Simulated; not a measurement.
Space group R3m:H (No. 160). a = 3.035 Å, b = 3.035 Å, c = 17.505 Å, α = 90.00°, β = 90.00°, γ = 120.00°
```
atom site symmetry x y z
  Al    3a        3m  0.0000  0.0000  0.1929
  Al    3a        3m  0.6667  0.3333  0.0265
   O    3a        3m  0.0000  0.0000  0.0282
   O    3a        3m  0.3333  0.6667  0.2488
   O    3a        3m  0.6667  0.3333  0.1399
```

Equation of state of this Al$_{2}$O$_{3}$ structure (not necessarily the ground state), with shape and atoms relaxed at each volume where symmetry leaves them free. Method: DFT PBE, scalar-relativistic, plane waves, PAW.

Plane waves to 420 eV, a k mesh through Γ of 9×9×9 on the computed 5-atom cell and Gaussian smearing (0.02 eV); no spin polarisation.

```csv
V (Å³/atom),E − E(largest V) (meV/atom),P (GPa),gap on mesh (eV)
8.191,57.41,34.59,5.11
8.471,6.69,23.86,4.82
8.750,-26.72,14.67,4.53
9.029,-45.24,6.78,4.27
9.308,-51.03,0.02,4.01
9.588,-45.85,-5.79,3.76
9.867,-31.37,-10.74,3.53
10.239,0.00,-15.95,3.23
```

Task: Fit a third-order Birch–Murnaghan equation to E(V).

Result: V0 = 9.31 Å³/atom, B0 = 208 GPa, B0' = 4.2.

This form isn't the usual stable structure of the compound.

Wall time of the runs with 5 atoms in the input, where recorded: PBE fixed-volume relaxation (7 runs), 29 to 50 s each on one thread (processor not recorded); PBE cell relaxation, 4 min on one thread of Arm Neoverse N1. The times give a sense of scale, and aren't a controlled comparison. Some hosts were shared with other jobs. The program was a development build.
